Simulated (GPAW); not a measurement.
# HgS (F-43m) in GPAW: notebook

Runs on HgS. Level: PBE. Tasks: single point.

Program: GPAW 26.7.0. These are calculated values, not measurements. Logs are shortened: lines on timing, memory, paths and dates and some standing lists are left out, and cuts for length are marked. The log counts tension as positive stress, the text compression.

## Step 1: The structure

Symmetry: F-43m, No. 216, cubic system. Conventional cell: a = 5.852 Å, b = 5.852 Å, c = 5.852 Å, α = 90.00°, β = 90.00°, γ = 90.00°. Hg (site symmetry -43m) is surrounded by 4 S at 2.53 Å. Around S (site symmetry -43m) lie 4 Hg at 2.53 Å.

Measurements of this composition are mostly on another form, of space group No. 152.

## Step 2: Single point, PBE

The input, run.py:

```python
from ase.dft.bandgap import bandgap
from ase.io import read, write
from ase.units import GPa
from gpaw import GPAW, PW

atoms = read('HgS.xyz')

calc = GPAW(mode=PW(600),
            xc='PBE',
            kpts={'size': (8, 8, 8), 'gamma': True},
            occupations={'name': 'methfessel-paxton', 'order': 0, 'width': 0.015},
            nbands=18,
            convergence={'density': 1e-05, 'energy': 1e-05},
            maxiter=150,
            txt='gpaw.txt')
atoms.calc = calc
energy = atoms.get_potential_energy()
forces = atoms.get_forces()
stress = atoms.get_stress()
calc.write('gs.gpw')
write('result.traj', atoms)
print(f'Energy: {energy:.6f} eV')
print('Forces (eV/A):')
print(forces.round(4))
print('Stress (GPa):', (stress / GPa).round(3))
print('Fermi level:', round(calc.get_fermi_level(), 4), 'eV')
print(f'Gap: {bandgap(calc)[0]:.4f} eV, direct: {bandgap(calc, direct=True)[0]:.4f} eV')
```

The input, HgS.xyz:

```xyz
2
Lattice="0.0000000000 2.9258500000 2.9258500000 2.9258500000 0.0000000000 2.9258500000 2.9258500000 2.9258500000 0.0000000000" Properties=species:S:1:pos:R:3 pbc="T T T"
Hg     0.0000000000      0.0000000000      0.0000000000
S      4.3887750000      4.3887750000      4.3887750000
```

Potentials or basis: GPAW PAW data sets (gpaw-data 1.2.1), pw.

Launch:

```bash
$ OMP_NUM_THREADS=1 python run.py
```

gpaw.txt:

```text
__  _  _
 | _ |_)|_||  |
 |__||  | ||/\| - 26.7.0

Input parameters:
  mode=PW(ecut=600.0),
  convergence={'density': 1e-05, 'energy': 1e-05},
  kpts=MonkhorstPack(size=(8, 8, 8), gamma=True),
  maxiter=150,
  nbands=18,
  occupations=Occupations(name='methfessel-paxton', order=0, width=0.015),
  xc=XC(name='PBE')

Diagonalizing LCAO Hamiltonian
Converting LCAO to pw mode

                     S

       Hg

Atoms  # Å, Bohr magnetons
|   | symbol |        x |        y |        z |    initial magnetic moments |
|---|--------|----------|----------|----------|-----------------------------|
| 0 |     Hg | 0.000000 | 0.000000 | 0.000000 | ( 0.0000,  0.0000,  0.0000) |
| 1 |      S | 4.388775 | 4.388775 | 4.388775 | ( 0.0000,  0.0000,  0.0000) |

Unit cell  # Å
| periodic |        x |        y |        z |  lengths |    angles |
|----------|----------|----------|----------|----------|-----------|
|      yes | 0.000000 | 2.925850 | 2.925850 | 4.137777 | 60.000000 |
|      yes | 2.925850 | 0.000000 | 2.925850 | 4.137777 | 60.000000 |
|      yes | 2.925850 | 2.925850 | 0.000000 | 4.137777 | 60.000000 |

Number of symmetries: 24
Symmetry operations  # r_c * U_cc + t_c -> r_c
|    | kind |            matrix            |
|----|------|------------------------------|
|  0 |  E   |  1, 0, 0,  0, 1, 0,  0, 0, 1 |
|  1 |  σ   |  1, 0, 0,  0, 0, 1,  0, 1, 0 |
|  2 |  σ   |  1, 0,-1,  0, 1,-1,  0, 0,-1 |
|  3 |  C3  |  1, 0,-1,  0, 0,-1,  0, 1,-1 |
|  4 |  C3  |  1,-1, 0,  0,-1, 1,  0,-1, 0 |
|  5 |  σ   |  1,-1, 0,  0,-1, 0,  0,-1, 1 |
|  6 |  σ   |  0, 1, 0,  1, 0, 0,  0, 0, 1 |
|  7 |  C3  |  0, 1, 0,  0, 0, 1,  1, 0, 0 |
|  8 |  C2  |  0, 1,-1,  1, 0,-1,  0, 0,-1 |
|  9 |  S4  |  0, 1,-1,  0, 0,-1,  1, 0,-1 |
| 10 |  C3  |  0, 0, 1,  1, 0, 0,  0, 1, 0 |
| 11 |  σ   |  0, 0, 1,  0, 1, 0,  1, 0, 0 |
| 12 |  S4  |  0, 0,-1,  1, 0,-1,  0, 1,-1 |
| 13 |  C3  |  0, 0,-1,  0, 1,-1,  1, 0,-1 |
| 14 |  S4  |  0,-1, 1,  1,-1, 0,  0,-1, 0 |
| 15 |  C2  |  0,-1, 1,  0,-1, 0,  1,-1, 0 |
| 16 |  C3  |  0,-1, 0,  1,-1, 0,  0,-1, 1 |
| 17 |  S4  |  0,-1, 0,  0,-1, 1,  1,-1, 0 |
| 18 |  S4  | -1, 1, 0, -1, 0, 1, -1, 0, 0 |
| 19 |  C3  | -1, 1, 0, -1, 0, 0, -1, 0, 1 |
| 20 |  C3  | -1, 0, 1, -1, 1, 0, -1, 0, 0 |
| 21 |  S4  | -1, 0, 1, -1, 0, 0, -1, 1, 0 |
| 22 |  σ   | -1, 0, 0, -1, 1, 0, -1, 0, 1 |
| 23 |  C2  | -1, 0, 0, -1, 0, 1, -1, 1, 0 |

BZ-sampling:
  Number of BZ points: 512
  Number of IBZ points: 29

  Monkhorst-Pack size: [8, 8, 8]
  Monkhorst-Pack shift: [0.0625, 0.0625, 0.0625]

K-points  # in reciprocal-cell coordinates
|     |                                coordinates |     weight |
|-----|--------------------------------------------|------------|
|   0 | (  0.00000000,   0.00000000,   0.00000000) | 0.00195312 |
|   1 | (  0.12500000,   0.12500000,   0.00000000) | 0.01171875 |
|   2 | (  0.12500000,   0.12500000,   0.12500000) | 0.01562500 |
|   3 | (  0.25000000,   0.12500000,   0.12500000) | 0.02343750 |
|   4 | (  0.25000000,   0.25000000,   0.00000000) | 0.01171875 |
|   5 | (  0.25000000,   0.25000000,   0.12500000) | 0.04687500 |
|   6 | (  0.25000000,   0.25000000,   0.25000000) | 0.01562500 |
|   7 | (  0.37500000,   0.25000000,  -0.37500000) | 0.04687500 |
|   8 | (  0.37500000,   0.25000000,   0.12500000) | 0.04687500 |
|   9 | (  0.37500000,   0.25000000,   0.25000000) | 0.04687500 |
| ... |                                            |            |
|  28 | (  0.50000000,   0.50000000,   0.50000000) | 0.00781250 |

Plane wave coefficients: 1700
Cutoff: 600.0 eV

Spin-components: 1 (collinear spins)
Bands:           18
Projectors:      11
Spin-degeneracy: 2
Datatype:        complex128

Parallelization:
  kpt:    1
  domain: 1
  band:   1

Density:
  Valence electrons: 24.0
  Components: 1
  Grid points: [24 24 24]
  Charge: 0.0  # |e|

Potential:
  Grid points: [24 24 24]

species:
  Hg:
    name:    Mercury
    Z:       80.0
    valence: 18
    core:    62
    charge:  0.0  # [|e|]
    compensation charges:
      type: gauss
      rc: 0.41  # [Å]
      lmax: 2
    cutoffs:
      filter: 2.17  # [Å]
      core: 2.06  # [Å]
    projectors
    | kind |    occ | energy [eV] | rcut [Å] |
    |------|--------|-------------|----------|
    |   6s |  2.000 |      -6.783 |    1.307 |
    |   5p |  6.000 |     -66.572 |    1.291 |
    |   6p |  0.000 |      -1.056 |    1.291 |
    |   5d | 10.000 |      -9.891 |    1.302 |
    |    s |        |      20.429 |    1.307 |
    |    d |        |      17.320 |    1.302 |

    Using partial waves for Hg as LCAO basis

  S:
    name:    Sulfur
    Z:       16.0
    valence: 6
    core:    10
    charge:  0.0  # [|e|]
    compensation charges:
      type: gauss
      rc: 0.24  # [Å]
      lmax: 2
    cutoffs:
      filter: 1.77  # [Å]
      core: 1.66  # [Å]
    projectors
    | kind |    occ | energy [eV] | rcut [Å] |
    |------|--------|-------------|----------|
    |   3s |  2.000 |     -17.254 |    0.974 |
    |   3p |  4.000 |      -7.008 |    0.979 |
    |    s |        |       9.957 |    0.974 |
    |    p |        |      20.203 |    0.979 |
    |    d |        |       0.000 |    0.900 |

    Using partial waves for S as LCAO basis

Reference energy: -544013.398625  # eV

eigensolver:
  PPCG
  Converge bands: occupied
  niter=2

density mixing:
  MSR1-Mixer
  Pratt-step length: 0.05
  Maximum mixing coefficient: 0.75
  Old densities: 10
  SVD Regularization: 0.005
  Good broyden scale: 1.0
  Trust region scale: 1.0
  Backstep threshold: 4.0
  History deletion threshold: 6.0
  Fourier metric: weight=20.0, sigma=0.015

occupation numbers:
  Methfessel-Paxton:
    width: 0.0150  # eV
    order: 0

poisson solver:
  ecut: 4800.0  # eV

xc functional:
  name: PBE with 2 nearest neighbor stencil

convergence criteria:
[... 6 lines left out ...]
|iter     | |      energy | eigst |  dens |
|---------|-|-------------|-------|-------|
|iter:   1| |   -5.630477 | -0.07 |       |
|iter:   2| |   -5.545341 | -1.92 | -1.29 |
|iter:   3| |   -5.292057 | -1.58 | -1.34 |
|iter:   4| |   -5.305641 | -2.54 | -1.87 |
|iter:   5| |   -5.312076 | -3.11 | -2.24 |
|iter:   6| |   -5.312733 | -4.30 | -3.02 |
|iter:   7| |   -5.312828 | -4.91 | -3.57 |
|iter:   8| |   -5.312829c| -6.57 | -4.24 |
|iter:   9| |   -5.312829c| -7.43c| -4.90 |
|iter:  10| |   -5.312829c| -7.99c| -5.76c|

Converged in 10 steps
Energy contributions relative to reference atoms: (reference = -544013.398625)

Energy contributions:
  Kinetic:          33.623212
  Coulomb:         -28.031368
  Zero:             -2.111727
  External:          0.000000
  Xc:               -8.792923
  Entropy:          -0.000045
  Spinorbit:         0.000000
  ----------------------------
  Free energy:      -5.312852
  Extrapolated:     -5.312829

dipole moment: (-17.277472, -17.277472, -17.277472)  # |e|*Ang

Fermi level: 4.413
Eigenvalues  # (at kpt = [0.000, 0.000, 0.000])
| band index |      eig [eV] | occ [0-2] |
|------------|---------------|-----------|
|          0 |       -58.388 |     2.000 |
|        ... |               |           |
|          5 |        -2.788 |     2.000 |
|          6 |        -2.788 |     2.000 |
|          7 |        -1.907 |     2.000 |
|          8 |        -1.907 |     2.000 |
|          9 |         4.061 |     2.000 |
|         10 |         4.408 |     1.333 |
|         11 |         4.408 |     1.333 |
|         12 |         4.408 |     1.333 |
|         13 |        10.423 |     0.000 |
|         14 |        10.423 |     0.000 |
|         15 |        10.423 |     0.000 |
|         16 |        14.507 |     0.000 |
|         17 |        15.852 |     0.000 |

No gap
No difference between direct/indirect transitions

Forces  # eV/Ang
|        x |        y |        z |
|----------|----------|----------|
| -0.00000 | -0.00000 | -0.00000 |  # Hg   0
| -0.00000 |  0.00000 | -0.00000 |  # S    1

Stress tensor  # eV/Ang^3
|         x |         y |         z |
|-----------|-----------|-----------|
| -0.029909 | -0.000000 |  0.000000 |
| -0.000000 | -0.029909 |  0.000000 |
|  0.000000 |  0.000000 | -0.029909 |

# Writing to gs.gpw (mode='')
```

It took 19 s on 1 thread of Arm Neoverse V1, shared host; peak memory 0.16 GiB.

Results:

- Free energy: -5.3129 eV
- Pressure: 4.8 GPa
- Band gap on the k mesh: none (metal or under the smearing width)

Spin-orbit coupling is left out, which matters for the levels of Hg.

## Step 3: Single point, PBE

run.py: that of step 2 with these lines changed.

```diff
@@ -5,3 +5,3 @@
 
-atoms = read('HgS.xyz')
+atoms = read('POSCAR')
 
@@ -10,3 +10,3 @@
             kpts={'size': (8, 8, 8), 'gamma': True},
-            occupations={'name': 'methfessel-paxton', 'order': 0, 'width': 0.015},
+            occupations={'name': 'methfessel-paxton', 'order': 0, 'width': 0.016},
             nbands=18,
```

The input, POSCAR:

```
HgS
1.0
    0.0000000000      2.9258500000      2.9258500000
    2.9258500000      0.0000000000      2.9258500000
    2.9258500000      2.9258500000      0.0000000000
Hg S
1 1
Direct
    0.0000000000      0.0000000000      0.0000000000
    0.7500000000      0.7500000000      0.7500000000
```

Potentials or basis: GPAW PAW data sets (gpaw-data 1.2.1), pw.

Launch:

```bash
$ OMP_NUM_THREADS=1 python run.py
```

Wall time 19 s (1 thread of Arm Neoverse V1, shared host); peak memory 0.16 GiB.

The run converged. Its results:

```yaml
Free_energy: -5.3129 eV
Pressure: 4.8 GPa
Band_gap_on_the_k_mesh: none (metal or under the smearing width)
```

Levels at points of the mesh, in eV from the Fermi level:
| k point | band 10 | band 11 | band 12 | band 13 | band 14 |
| --- | --- | --- | --- | --- | --- |
| (0.00, 0.00, 0.00) | -0.35 | 0.00 | 0.00 | 0.00 | 6.01 |
| (0.50, 0.50, 0.00) | -4.83 | -2.34 | -2.34 | 3.33 | 3.42 |
| (0.50, 0.50, 0.50) | -5.47 | -0.99 | -0.99 | 1.69 | 6.74 |

The run has no spin-orbit coupling, so splittings on Hg are missing.

## Step 4: Single point, PBE

run.py: that of step 3 with these lines changed.

```diff
@@ -5,3 +5,3 @@
 
-atoms = read('POSCAR')
+atoms = read('HgS.xyz')
 
@@ -10,3 +10,3 @@
             kpts={'size': (8, 8, 8), 'gamma': True},
-            occupations={'name': 'methfessel-paxton', 'order': 0, 'width': 0.016},
+            occupations={'name': 'methfessel-paxton', 'order': 0, 'width': 0.017},
             nbands=18,
```

HgS.xyz is that of step 2.

Potentials or basis: GPAW PAW data sets (gpaw-data 1.2.1), pw.

Launch:

```bash
$ OMP_NUM_THREADS=1 python run.py
```

gpaw.txt:

```text
__  _  _
 | _ |_)|_||  |
 |__||  | ||/\| - 26.7.0

Input parameters:
  mode=PW(ecut=600.0),
  convergence={'density': 1e-05, 'energy': 1e-05},
  kpts=MonkhorstPack(size=(8, 8, 8), gamma=True),
  maxiter=150,
  nbands=18,
  occupations=Occupations(name='methfessel-paxton', order=0, width=0.017),
  xc=XC(name='PBE')

Diagonalizing LCAO Hamiltonian
Converting LCAO to pw mode

                     S

       Hg

Atoms  # Å, Bohr magnetons
|   | symbol |        x |        y |        z |    initial magnetic moments |
|---|--------|----------|----------|----------|-----------------------------|
| 0 |     Hg | 0.000000 | 0.000000 | 0.000000 | ( 0.0000,  0.0000,  0.0000) |
| 1 |      S | 4.388775 | 4.388775 | 4.388775 | ( 0.0000,  0.0000,  0.0000) |

Unit cell  # Å
| periodic |        x |        y |        z |  lengths |    angles |
|----------|----------|----------|----------|----------|-----------|
|      yes | 0.000000 | 2.925850 | 2.925850 | 4.137777 | 60.000000 |
|      yes | 2.925850 | 0.000000 | 2.925850 | 4.137777 | 60.000000 |
|      yes | 2.925850 | 2.925850 | 0.000000 | 4.137777 | 60.000000 |

Number of symmetries: 24
Symmetry operations  # r_c * U_cc + t_c -> r_c
|    | kind |            matrix            |
|----|------|------------------------------|
|  0 |  E   |  1, 0, 0,  0, 1, 0,  0, 0, 1 |
|  1 |  σ   |  1, 0, 0,  0, 0, 1,  0, 1, 0 |
|  2 |  σ   |  1, 0,-1,  0, 1,-1,  0, 0,-1 |
|  3 |  C3  |  1, 0,-1,  0, 0,-1,  0, 1,-1 |
|  4 |  C3  |  1,-1, 0,  0,-1, 1,  0,-1, 0 |
|  5 |  σ   |  1,-1, 0,  0,-1, 0,  0,-1, 1 |
|  6 |  σ   |  0, 1, 0,  1, 0, 0,  0, 0, 1 |
[... 141 lines left out ...]
xc functional:
  name: PBE with 2 nearest neighbor stencil

convergence criteria:
[... 6 lines left out ...]
|iter     | |      energy | eigst |  dens |
|---------|-|-------------|-------|-------|
|iter:   1| |   -5.630480 | -0.07 |       |
|iter:   2| |   -5.545344 | -1.92 | -1.29 |
|iter:   3| |   -5.292060 | -1.58 | -1.34 |
|iter:   4| |   -5.305644 | -2.54 | -1.87 |
|iter:   5| |   -5.312079 | -3.11 | -2.24 |
|iter:   6| |   -5.312736 | -4.30 | -3.02 |
|iter:   7| |   -5.312831 | -4.91 | -3.57 |
|iter:   8| |   -5.312832c| -6.57 | -4.24 |
|iter:   9| |   -5.312832c| -7.43c| -4.90 |
|iter:  10| |   -5.312832c| -7.99c| -5.76c|

Converged in 10 steps
Energy contributions relative to reference atoms: (reference = -544013.398625)

Energy contributions:
  Kinetic:          33.623212
  Coulomb:         -28.031368
  Zero:             -2.111727
  External:          0.000000
  Xc:               -8.792923
  Entropy:          -0.000051
  Spinorbit:         0.000000
  ----------------------------
  Free energy:      -5.312858
  Extrapolated:     -5.312832

dipole moment: (-17.277472, -17.277472, -17.277472)  # |e|*Ang

Fermi level: 4.414
Eigenvalues  # (at kpt = [0.000, 0.000, 0.000])
| band index |      eig [eV] | occ [0-2] |
|------------|---------------|-----------|
|          0 |       -58.388 |     2.000 |
|        ... |               |           |
|          5 |        -2.788 |     2.000 |
|          6 |        -2.788 |     2.000 |
|          7 |        -1.907 |     2.000 |
|          8 |        -1.907 |     2.000 |
|          9 |         4.061 |     2.000 |
|         10 |         4.408 |     1.333 |
|         11 |         4.408 |     1.333 |
|         12 |         4.408 |     1.333 |
|         13 |        10.423 |     0.000 |
|         14 |        10.423 |     0.000 |
|         15 |        10.423 |     0.000 |
|         16 |        14.507 |     0.000 |
|         17 |        15.852 |     0.000 |

No gap
No difference between direct/indirect transitions

Forces  # eV/Ang
|       x |       y |        z |
|---------|---------|----------|
| 0.00000 | 0.00000 | -0.00000 |  # Hg   0
| 0.00000 | 0.00000 |  0.00000 |  # S    1

Stress tensor  # eV/Ang^3
|         x |         y |         z |
|-----------|-----------|-----------|
| -0.029909 | -0.000000 | -0.000000 |
| -0.000000 | -0.029909 | -0.000000 |
| -0.000000 | -0.000000 | -0.029909 |

# Writing to gs.gpw (mode='')
```

stdout:

```text
Energy: -5.312832 eV
Forces (eV/A):
[[ 0.  0. -0.]
 [ 0.  0.  0.]]
Stress (GPa): [-4.792 -4.792 -4.792 -0.    -0.    -0.   ]
Fermi level: 4.4136 eV
Gap: 0.0000 eV, direct: 0.0000 eV
```

It took 18 s on 1 thread of Arm Neoverse V1, shared host; peak memory 0.16 GiB.

Results:

```
Free energy            : -5.3129 eV
Pressure               : 4.8 GPa
Band gap on the k mesh : none (metal or under the smearing width)
```

## Step 5: Overview

```csv
smearing,gap on the mesh (eV),pressure (GPa)
gaussian 0.015 eV,none,4.8
gaussian 0.016 eV,none,4.8
gaussian 0.017 eV,none,4.8
```

Alike in all rows: task single point; level PBE; potentials or basis GPAW PAW data sets (gpaw-data 1.2.1), pw; no spin polarisation; cell as given; k mesh 8 × 8 × 8; cutoff (eV) 600.

Every run on the cell as given and a fine mesh finds a metal.

Absolute energies hang on the potentials; compare differences alone.
